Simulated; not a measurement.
# Ba₂AlH₇: Field gradients at the nuclei

The cell is a computed structure from the Materials Project (it need not be an observed phase), atoms as given.

Space group C2/c (No. 15); a = 14.2767, b = 10.2960, c = 8.5608 Å, β = 114.86°.

| site | Wyckoff | site symmetry | x | y | z |
| --- | --- | --- | --- | --- | --- |
| Ba1 | 8f | 1 | 0.4061 | 0.6653 | 0.4815 |
| Ba5 | 8f | 1 | 0.6433 | 0.9244 | 0.4791 |
| Al | 8f | 1 | 0.8246 | 0.1437 | 0.8013 |
| H13 | 8f | 1 | 0.7515 | 0.1436 | 0.5809 |
| H17 | 8f | 1 | 0.3984 | 0.7773 | 0.7796 |
| H21 | 8f | 1 | 0.7354 | 0.2459 | 0.8267 |
| H25 | 8f | 1 | 0.3995 | 0.6533 | 0.0234 |
| H29 | 8f | 1 | 0.7590 | 0.0059 | 0.8180 |
| H33 | 8f | 1 | 0.9177 | 0.0434 | 0.7855 |
| H37 | 8f | 1 | 0.5578 | 0.8968 | 0.1259 |

One atom of each set is listed; the run and its k-mesh use a cell of 40 atoms with edges of 8.80, 8.80, 8.56 Å.

Level of theory: DFT, r2SCAN, plane waves and PAW, scalar-relativistic, 500 eV cutoff, Γ-centred 4×4×4 k-points, Fermi–Dirac smearing 0.02 eV.

Conventions: |V_zz| ≥ |V_yy| ≥ |V_xx|, η = (V_xx − V_yy)/V_zz, C_Q = eQV_zz/h.

Ba-135: I = 3/2, Q = 153.0 mb; ²⁷Al: I = 5/2, Q = 146.6 mb; 2H: I = 1, Q = 2.858 mb. Nuclear quadrupole moments: year-2017 set (Pyykkö).

```csv
site,atoms,first shell,V_zz (10²¹ V/m²),η,C_Q (MHz)
Ba1,4,12 H at 2.65–3.30 Å,4.56,0.95,16.9
Ba5,4,10 H at 2.59–2.86 Å,6.06,0.30,22.4
Al,4,6 H at 1.73–1.79 Å,0.65,0.26,2.31
H13,4,1 Al at 1.73 Å; also 3 Ba at 2.67–2.87 Å,0.54,0.14,0.037
H17,4,1 Al at 1.79 Å; also 3 Ba at 2.82–2.92 Å,0.43,0.32,0.030
H21,4,1 Al at 1.73 Å; also 3 Ba at 2.59–2.82 Å,0.52,0.16,0.036
H25,4,1 Al at 1.75 Å; also 3 Ba at 2.80–3.30 Å,0.52,0.09,0.036
H29,4,1 Al at 1.74 Å; also 3 Ba at 2.65–2.80 Å,0.51,0.14,0.035
H33,4,1 Al at 1.73 Å; also 3 Ba at 2.77–2.83 Å,0.51,0.20,0.035
H37,4,4 Ba at 2.64–2.78 Å,-0.040,0.93,-0.003
```

At H13, H17, H21, H25, H29 and H33 V_zz points along its bond to Al (within 4°) in each case.

Without spin–orbit coupling (the program notes it for Ba) the gradients can shift by some per cent, and by up to a factor of two, as the program warns. With these PAW files V_zz is typically within 2 to 3 % of all-electron values, but misses above 10 % occur on Al. Where η is near 1 the sign of V_zz means little.

Cost: the run behind this (40 atoms in its input) needed 4.7 min (wall time) on one thread of Arm Neoverse V2. The command was `dft run input.yaml --threads 1 --pin off --max-ram 2560MiB --backend cpu --events-out ev --progress --plain --runs-dir out`. The host was shared with other jobs. The program was a development build.
